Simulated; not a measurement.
Computed with DFT PBE, scalar-relativistic, plane waves, PAW. Settings: cutoff 420 eV, Γ-centred meshes spaced at most about 0.3 Å⁻¹ (2π included), Gaussian smearing. No spin polarisation.

Temperature and zero-point effects are left out.

Two forms of RbBr were relaxed alike.

A. Space group Cmcm (No. 63), orthorhombic, a = 4.860 Å, b = 8.382 Å, c = 8.495 Å. Rb has 6 Br at 3.51–3.52 Å; Br has 6 Rb at 3.51–3.52 Å.

B. Space group P-6m2 (No. 187), hexagonal, a = 4.778 Å, c = 4.362 Å. Rb is surrounded by 6 Br at 3.52 Å; around Br lie 6 Rb at 3.52 Å.

Question: Which form is favoured at zero pressure, and by what margin per atom?

Answer: A is lower, by 19 meV/atom. A has space group Cmcm (No. 63), 43.3 Å³/atom and a gap of 4.14 eV on its mesh; B has the tungsten carbide type, space group P-6m2 (No. 187), 43.1 Å³/atom and a gap of 3.95 eV. Both come from invented guesses. The lowest form computed isn't among them: it has the rock salt type, space group Fm-3m (No. 225), 43.2 Å³/atom, is reached from a cell as deposited in COD and lies 25 meV/atom below the best shown.

Kohn–Sham gaps at this level usually fall short of measured ones. Cells relaxed within their symmetry can be saddle points. Some types were kept out of the candidates beforehand, so the set may lack a known form.
